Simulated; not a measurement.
# BaTiO3 (P1): settings compared

The runs below take BaTiO3 through relaxation of cell and atoms, single point, with PBEsol+D3(BJ), BLYP+D3(BJ), PBE, LDA+U.

Program: an electronic-structure code. These are calculated values, not measurements. Logs are shortened: lines on timing, memory, paths and dates and some standing lists are left out, and cuts for length are marked.

## 1. The structure

The typed cell holds 5 atoms: a = 4.000 Å, b = 4.000 Å, c = 4.018 Å, α = 90.00°, β = 90.00°, γ = 90.00°.

## 2. Relaxation of cell and atoms, PBEsol+D3(BJ)

Input file input.yaml:

```yaml
crystal:
  lattice:
    - [3.9998, 0.0, 0.0]
    - [0.0, 3.9998, 0.0]
    - [0.0, 0.0, 4.018]
  atoms:
    - { symbol: Ba, position: [0.9955672, 0.99064074, 0.00350343] }
    - { symbol: Ti, position: [0.50253669, 0.49192337, 0.46876577] }
    - { symbol: O, position: [0.47921894, 0.51432389, 0.00640652] }
    - { symbol: O, position: [0.50273092, 0.003299, 0.50938249] }
    - { symbol: O, position: [0.01994626, 0.499813, 0.5399418] }
hamiltonian:
  xc: pbesol
  pseudopotentials: { kind: paw }
  dispersion: d3bj
kpoints:
  mp_grid: { grid: [7, 7, 7] }
scf:
  occupations: { method: fermi_dirac, width: 0.05 }
output:
  forces: true
  stress: true
  eigenvalues: true
  write_density: true
  write_potential: true
  elf: true
  volumetric_format: npy
relax:
  f_tol: 0.01
  max_steps: 40
  cell: { stress_tol: 0.05 }
```

Potentials or basis: built-in PAW.

On the command line:

```console
dft run input.yaml --threads 2 --pin off --max-ram 5632MiB --backend cpu --events-out ev --progress --plain --runs-dir out
```

Standard output:

```text
Warning: RAYON_NUM_THREADS=2 ignored (pool sized by the plan → 2); use --threads N
Engine: dft, aarch64-unknown-linux-gnu
Pseudopotentials: kind: paw
Pseudopotential: Ba, paw, valence charge 10, recommended cutoff 420 eV (normal), Ba.paw
Pseudopotential: Ti, paw, valence charge 12, recommended cutoff 420 eV (normal), Ti.paw
Pseudopotential: O, paw, valence charge 6, recommended cutoff 420 eV (normal), O.paw
Functional definition: PBEsol
  exchange = pbesol_x
  correlation = pbesol_c
Crystal: 5 atoms, lattice volume = 64.282 Å³
Basis set: ecut = 420 eV, 1237 PW (Γ), exchange–correlation on 54×54×54 points (8 copies of the dense FFT grid, shifted against one another)
Bands: 25, of which v1, the nominal top of the filled ones, is band 20 counted from 1 (19 counted from 0)
Symmetry: 1 space group operations
Space group: P1 (ITA 1), of the structure as read, at distance tolerance 4.0e-5 Å
k-points: 172 of 343 (time reversal used)
Non-local potential: Ba, projectors of the file, l = 0: 3, l = 1: 2, l = 2: 2, l = 3: 2
Non-local potential: Ti, projectors of the file, l = 0: 3, l = 1: 2, l = 2: 3, l = 3: 1
Non-local potential: O, projectors of the file, l = 0: 2, l = 1: 2, l = 2: 1
PAW form: soft (Blöchl's): semilocal exchange-correlation on the pseudo side does not see the compensation charge
PAW frozen core: Ba, regenerated for the run's functional, and the local potential with it (the file was generated under x = pbe(κ = 0.804, μ = 0.2195149727645171), c = pbe(β = 0.06672455060314922))
PAW frozen core: Ti, regenerated for the run's functional, and the local potential with it (the file was generated under x = pbe(κ = 0.804, μ = 0.2195149727645171), c = pbe(β = 0.06672455060314922))
PAW frozen core: O, regenerated for the run's functional, and the local potential with it (the file was generated under x = pbe(κ = 0.804, μ = 0.2195149727645171), c = pbe(β = 0.06672455060314922))
PAW one-centre angular grid: Ba, 194 points (default); XC on 64 Gauss nodes
PAW one-centre angular grid: Ti, 590 points (default); XC on 64 Gauss nodes
PAW one-centre angular grid: O, 110 points (default); XC on 64 Gauss nodes
Initial density: superposition of atomic densities (neutral atoms: chi_scale 0, normalization atom), corrected by the library's trained network
Initial wavefunctions: pseudopotential atomic-orbital guess
Functional: x = pbesol(κ = 0.804, μ = 0.12345679012345678), c = pbesol(β = 0.046)
SCF iter   1: F=—  HF=-10028.641050 eV  |F-HF|=—  |Δ(HF+E_count)|=         —  Δρ=1.73e-2  dr2=1.70e-1  ethr=1.77e-3  ⟨swp⟩=6.0  Hψ=21426  notcnv=0
preconditioner: auto → Resta (q_TF=auto, 2.521 Å⁻¹)  ε∞=5.9  [insulator: Δε(μ)=1.777 eV  Ē_g=11.854 eV  σ=0.050 eV  W_gap=1.00  n_scr=18 (ndim 8)  ℏωp=26.2 eV  f_vac=0.000  D(μ)=0.00/eV (n_scr^D=0)  ε∞_Penn≈5.9]
SCF iter   2: F=—  HF=-10028.607451 eV  |F-HF|=—  |Δ(HF+E_count)|=   3.36e-2  Δρ=4.53e-3  dr2=1.61e-2  ethr=4.24e-4  ⟨swp⟩=2.7  Hψ=8398  notcnv=0  defer=146
SCF iter   3: F=—  HF=-10028.605520 eV  |F-HF|=—  |Δ(HF+E_count)|=   1.93e-3  Δρ=1.50e-3  dr2=1.84e-3  ethr=4.04e-5  ⟨swp⟩=2.5  Hψ=5988  notcnv=0  defer=146
SCF iter   4: F=—  HF=-10028.605291 eV  |F-HF|=—  |Δ(HF+E_count)|=   2.29e-4  Δρ=1.40e-4  dr2=1.49e-5  ethr=4.60e-6  ⟨swp⟩=1.9  Hψ=5469  notcnv=0  defer=146
SCF iter   5: F=—  HF=-10028.605329 eV  |F-HF|=—  |Δ(HF+E_count)|=   3.83e-5  Δρ=3.03e-5  dr2=6.12e-7  ethr=3.72e-8  ⟨swp⟩=2.1  Hψ=7321  notcnv=0  defer=146
SCF iter   6: F=-10028.605329 eV  HF=-10028.605329 eV  |F-HF|=1.79e-8  |Δ(HF+E_count)|=   8.69e-8  Δρ=1.03e-5  dr2=4.87e-8  ethr=2.50e-10  ⟨swp⟩=13.2  Hψ=37294  notcnv=0
SCF 1 converged in 6 iterations: F = -10028.605329 eV  dr2 = 4.87e-8
  Residual-converged pass: ⟨swp⟩=1.0  Hψ=4989  notcnv=0  max |occ|·‖R‖ = 7.1e-9 eV (tolerance 1.0e-8 eV)  dr2=4.87e-8  dr2_onsite=3.96e-9  max |Δocc| = 1.4e-18
relax step   1: F+E_penalty+E_count = -10028.60532915 eV  Δ(F+E_penalty+E_count) = +0.000e0 eV  max|allowed force component| = 1.036e0 eV/Å  Δτ_max = 0.0000 Å  P = -6.597 GPa  Ω = 64.282 Å³  (6 SCF iters, dr2 threshold 1.00e-7 eV, accepted)
Crystal: 5 atoms, lattice volume = 62.642 Å³
Basis set: ecut = 420 eV, 1221 PW (Γ), exchange–correlation on 54×54×54 points (8 copies of the dense FFT grid, shifted against one another)
Initial density: handed on by an earlier stage of this run
Initial wavefunctions: those handed on with the density
iter 1 solved again at ethr=7.01e-4 eV; its pass at ethr=3.10e-3 eV (dr2=2.80e-1 eV) is discarded
SCF iter   1: F=—  HF=-10028.760544 eV  |F-HF|=—  |Δ(HF+E_count)|=         —  Δρ=2.03e-2  dr2=2.83e-1  ethr=7.01e-4  ⟨swp⟩=1.0  Hψ=23082  notcnv=0
preconditioner: auto → Resta (q_TF=auto, 2.532 Å⁻¹)  ε∞=5.8  [insulator: Δε(μ)=2.114 eV  Ē_g=12.163 eV  σ=0.050 eV  W_gap=1.00  n_scr=18 (ndim 8)  ℏωp=26.5 eV  f_vac=0.000  D(μ)=0.00/eV (n_scr^D=0)  ε∞_Penn≈5.8]
SCF iter   2: F=—  HF=-10028.691743 eV  |F-HF|=—  |Δ(HF+E_count)|=   6.88e-2  Δρ=1.00e-2  dr2=7.97e-2  ethr=7.01e-4  ⟨swp⟩=2.9  Hψ=7214  notcnv=0
[... 68 lines left out ...]
SCF 7 converged in 6 iterations: F = -10028.839489 eV  dr2 = 1.01e-10
relax step   7: F+E_penalty+E_count = -10028.83948937 eV  Δ(F+E_penalty+E_count) = -4.437e-4 eV  max|allowed force component| = 3.258e-3 eV/Å  Δτ_max = 0.0029 Å  P = +0.020 GPa  Ω = 61.756 Å³  energy of the carried Pulay correction = +3.653e-4 eV  (6 SCF iters, dr2 threshold 1.69e-7 eV, accepted)
iter 1 solved again at ethr=1.53e-8 eV; its pass at ethr=3.10e-3 eV (dr2=6.12e-6 eV) is discarded
SCF iter   1: F=—  HF=-10028.839319 eV  |F-HF|=—  |Δ(HF+E_count)|=         —  Δρ=1.73e-5  dr2=4.23e-8  ethr=1.53e-8  ⟨swp⟩=3.5  Hψ=34648  notcnv=0
preconditioner: auto → Resta (q_TF=auto, 2.538 Å⁻¹)  ε∞=5.8  [insulator: Δε(μ)=2.205 eV  Ē_g=12.226 eV  σ=0.050 eV  W_gap=1.00  n_scr=18 (ndim 8)  ℏωp=26.7 eV  f_vac=0.000  D(μ)=0.00/eV (n_scr^D=0)  ε∞_Penn≈5.8]
SCF iter   2: F=—  HF=-10028.839117 eV  |F-HF|=—  |Δ(HF+E_count)|=   2.02e-4  Δρ=9.36e-6  dr2=1.20e-8  ethr=1.06e-10  ⟨swp⟩=3.1  Hψ=9670  notcnv=0
SCF iter   3: F=—  HF=-10028.839117 eV  |F-HF|=—  |Δ(HF+E_count)|=   6.11e-9  Δρ=4.78e-6  dr2=3.14e-9  ethr=3.00e-11  ⟨swp⟩=2.3  Hψ=7242  notcnv=0
SCF iter   4: F=—  HF=-10028.839117 eV  |F-HF|=—  |Δ(HF+E_count)|=   2.77e-9  Δρ=1.03e-6  dr2=3.24e-10  ethr=7.85e-12  ⟨swp⟩=2.3  Hψ=7585  notcnv=0
iter 5 did not close the SCF: its close was put off for the readings that it lacked (scf_convergence_deferred on its scf_iter line)
SCF iter   5: F=-10028.839117 eV  HF=-10028.839117 eV  |F-HF|=3.09e-11  |Δ(HF+E_count)|=  3.46e-11  Δρ=3.20e-7  dr2=4.88e-11  ethr=1.00e-12  ⟨swp⟩=1.1  Hψ=4408  notcnv=0
SCF iter   6: F=-10028.839117 eV  HF=-10028.839117 eV  |F-HF|=5.46e-12  |Δ(HF+E_count)|=  1.82e-12  Δρ=1.38e-7  dr2=6.59e-12  ethr=1.00e-12  ⟨swp⟩=5.0  Hψ=19680  notcnv=0
SCF 8 converged in 6 iterations: F = -10028.839117 eV  dr2 = 6.59e-12
relax step   8: F+E_penalty+E_count = -10028.83911681 eV  Δ(F+E_penalty+E_count) = +3.726e-4 eV  max|allowed force component| = 3.254e-3 eV/Å  Δτ_max = 0.0000 Å  P = +0.014 GPa  Ω = 61.756 Å³  stress off target by 1.79e-2 GPa  SCF on the basis re-selected at this cell (its energy is not comparable with the rows above)  (6 SCF iters)
basis re-selected at this cell: Δ(F+E_penalty+E_count) = +3.726e-4 eV, ΔP = -0.006 GPa vs the last step (what re-selecting the basis moved, of the pressure what is left beyond the Pulay correction that the steps carried, after the strain that the cell walked since its last selection, with what the two solves' SCF thresholds leave and, on support functions, any second-order correction that the steps lacked; it is no measure of the basis error at this ecutwfc). This SCF's stress stands 1.79e-2 GPa from its target on what of the cell is left free (relax.cell.stress_tol is 5.00e-2 GPa) and its largest allowed force component is 3.25e-3 eV/Å (relax.f_tol is 1.00e-2 eV/Å): within both
SCF converged after 6 iterations
Free energy (F): -10028.839117 eV
Harris-Foulkes:  -10028.839117 eV  (|F-HF|=5.46e-12)
Internal energy: -10028.839117 eV  (E = F + TS)
E sigma→0 (E₀):  -10028.839117 eV
Fermi energy:    11.757069 eV
--- Per-component energies (eV) ---
  E_band       = -121.319594
  E_kinetic    = 971.755861
  E_local      = -2053.746446  (includes V_loc(G=0)·N_el)
  E_nonlocal   = 207.353670
  E_hartree    = 804.129443
  E_xc         = -487.375012
  E_vxc        = -544.600617  (∫ρ·V_xc dr)
  E_paw        = -6617.358080  (= ΣΔE_a)
  E_vpaw       = -310.348216  (= ΣTr[D̂ρ^β])
  E_aug_tail   = 0.007308  (compensation charges beyond the density's cutoff)
  E_ewald      = -2852.628458
  E_disp       = -1.374085  (pairwise vdW)
  E_core_change = 0.396681  (= ΣΔE_core)
  E_smearing   = -0.000000  (= −TS)
  E_closure    = 0.000000  (closes the sum)
  Σ components = -10028.839117   (vs F -10028.839117, Δ=0.00e0)
--- Forces (eV/Å), atoms counted from 1 ---
  atom   1  Ba    -0.00023973    -0.00038199    -0.00053674
  atom   2  Ti     0.00289381     0.00237802     0.00325384
  atom   3  O      0.00042494     0.00009611    -0.00276984
  atom   4  O     -0.00034533    -0.00239963     0.00030957
  atom   5  O     -0.00273142     0.00030976    -0.00025642
  max |Σ_I F_I| component: 2.27e-6 eV/Å
--- Stress (GPa, compression-positive) ---
        0.017111       0.001196      -0.000352
        0.001196       0.015998      -0.000563
       -0.000352      -0.000563       0.008516
  P = ⅓ Tr σ = 0.0139 GPa (0.139 kbar)
--- Band table (eV; the first three rows and the last of 172) ---
  k-point 0: bands = ["-45.2843", "-21.6685", "-21.6680", "-21.6625", "-13.8104", "-6.1387", "-5.4725", "-5.4719", "0.9815", "0.9820", "0.9823", "8.4577", "8.4581", "8.4589", "9.3764", "9.3769", "9.4898", "10.3947", "10.4834", "10.4842", "12.8118", "12.8158", "12.9163", "15.2085", "15.2091"]
  k-point 1: bands = ["-45.2841", "-21.6795", "-21.6675", "-21.6632", "-13.7823", "-6.1627", "-5.4647", "-5.4485", "1.0177", "1.0185", "1.0792", "8.0927", "8.3860", "8.3931", "9.1463", "9.1686", "9.3404", "9.9919", "10.3597", "10.3633", "12.8592", "13.1866", "13.1953", "15.2098", "15.7423"]
  k-point 2: bands = ["-45.2836", "-21.7067", "-21.6663", "-21.6624", "-13.7176", "-6.2934", "-5.4484", "-5.3009", "1.1009", "1.1031", "1.2958", "7.3117", "8.1451", "8.1589", "8.8219", "8.8655", "9.0304", "9.3154", "10.0801", "10.1280", "12.9198", "13.8903", "13.9433", "15.2077", "16.5870"]
  k-point 171: bands = ["-45.2828", "-21.7265", "-21.6769", "-21.6732", "-13.6289", "-6.2338", "-5.3924", "-5.2118", "0.9570", "1.1760", "1.3864", "6.6326", "7.4955", "7.8931", "7.9509", "8.3210", "9.1335", "9.5337", "9.6964", "9.7702", "13.5626", "14.4952", "14.5225", "15.9991", "17.5128"]
--- Relaxed structure (6 steps of the walk, 6 accepted, 2 SCFs on fresh bases) ---
  F+E_penalty+E_count = -10028.83911681 eV   max|allowed force component| = 3.254e-3 eV/Å   (the final SCF, on the basis selected at the relaxed cell)
  cell:  # Å, volume = 61.7559 Å³
    - [3.9525989493040687, 0.002087121321702298, 0.002170718302151104]
    - [0.002087121321702298, 3.9521744759206867, 0.0021440344356037037]
    - [0.0021805955642889984, 0.0021537902800779244, 3.9532992533058438]
  atoms:
    - { symbol: Ba, position: [0.9957874661883788, 0.9958458002780751, 0.0013320895932116086] }
    - { symbol: Ti, position: [0.4872580345701477, 0.4874052442093751, 0.49268133524668156] }
    - { symbol: O, position: [0.5043824537915299, 0.5043618242784975, 0.013829968154827153] }
    - { symbol: O, position: [0.5044570328509733, 0.008017402001185754, 0.5100695180853622] }
    - { symbol: O, position: [0.00811502259897043, 0.5043697292328665, 0.5100870989199181] }
```

It took 2.1 min on 2 threads of Arm Neoverse V2, shared host; peak memory 0.59 GiB.

Results:

* Free energy: -10028.8391 eV
* Relaxed volume: 12.35 Å³/atom
* Relaxed cell: a = 3.953 Å, b = 3.952 Å, c = 3.953 Å, α = 89.94°, β = 89.94°, γ = 89.94°
* Space group after relaxing (to 0.05 Å): R3m (No. 160)
* Energy gained by relaxing: 46.8 meV/atom
* Ionic steps: 8
* Pressure after relaxing: 0.0 GPa
* Largest force after relaxing: 0.005 eV/Å
* Band gap on the k mesh: 2.21 eV, indirect (least direct gap 2.33 eV)

Forces in eV/Å, atoms in the order of the input:
```
Ba   0.000  0.000 -0.001
Ti   0.003  0.002  0.003
O    0.000  0.000 -0.003
O    0.000 -0.002  0.000
O   -0.003  0.000  0.000
```

The path:
```
step  energy change (eV)  largest force (eV/Å)  volume (Å³)
   1              0.0000                1.3326        64.28
   2             -0.0605                1.4383        62.64
   3             -0.2392                0.0721        61.55
   4             -0.2406                0.0052        61.83
   5             -0.2411                0.0033        61.85
   6             -0.2337                0.0033        61.85
   7             -0.2342                0.0050        61.76
   8             -0.2338                0.0050        61.76
```

Final structure:
```
CELL_PARAMETERS angstrom
3.95260 0.00209 0.00217
0.00209 3.95217 0.00214
0.00218 0.00215 3.95330
ATOMIC_POSITIONS crystal
Ba 0.99579 0.99585 0.00133
Ti 0.48726 0.48741 0.49268
O 0.50438 0.50436 0.01383
O 0.50446 0.00802 0.51007
O 0.00812 0.50437 0.51009
```

Caveat: odd divisions of the mesh miss points on the zone boundary, where band edges often lie, so the gap on the mesh can be too wide; the plane-wave basis is chosen anew once the cell has moved, so the energies of steps on either side of that aren't comparable; the pressure holds a Pulay correction of +0.6 GPa for the finite cutoff; spin-orbit coupling is left out, which moves the levels of the heavy elements; the PAW data sets come from PBE, with cores solved anew for the run's functional, which leaves a small shift of forces and pressure. A k mesh can miss the band edges.

[end of part 1 of 2]
